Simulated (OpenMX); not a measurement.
Runs of OpenMX 3.8.5 on In2Pt (Damiaoite). It takes space group Fm-3m (No. 225, cubic). The conventional cell has a = 6.364 Å, b = 6.364 Å, c = 6.364 Å, α = 90.00°, β = 90.00°, γ = 90.00°. Around Pt (site symmetry m-3m) lie 8 In at 2.76 Å. In (site symmetry -43m) has 4 Pt at 2.76 Å as nearest neighbours. 

| level | gap on the mesh (eV) | pressure (GPa) |
| --- | --- | --- |
| PBE | none | 8.6 |
| PBE+D3 | none | 5.1 |
| PBE+D3(BJ) | none | (a) |
| PBE+D4 | none | 5.1 |

Alike in all rows: task single point; potentials or basis OpenMX 2013 PBE set, Pt7.0-s3p2d2f1, In7.0-s3p2d2, grid cutoff 500 Ry; no spin polarisation; cell as given; k mesh 5 × 5 × 5; smearing fermi-dirac 0.05 eV.

Question: Fill in the values left out.

Answer: (a) 5.0.

Caveats: the basis of atomic orbitals isn't converged, which shifts pressures, moduli and gaps; pairwise dispersion overbinds metals, which lowers pressure and volume (some runs).

A k mesh can miss the band edges, and the runs leave out spin-orbit coupling on In, Pt.

A gap of «none» marks a metal or a gap under the smearing width.

Wall time of the runs with 3 atoms in the input: PBE single point, 82 s; PBE+D3(BJ) single point, 87 s; PBE+D3 single point, 87 s; PBE+D4 single point, 88 s. They ran on one thread of AMD EPYC 9R45 (Zen 5). Each time covers all that its run computed. The hosts were shared with other jobs, which can slow a run.
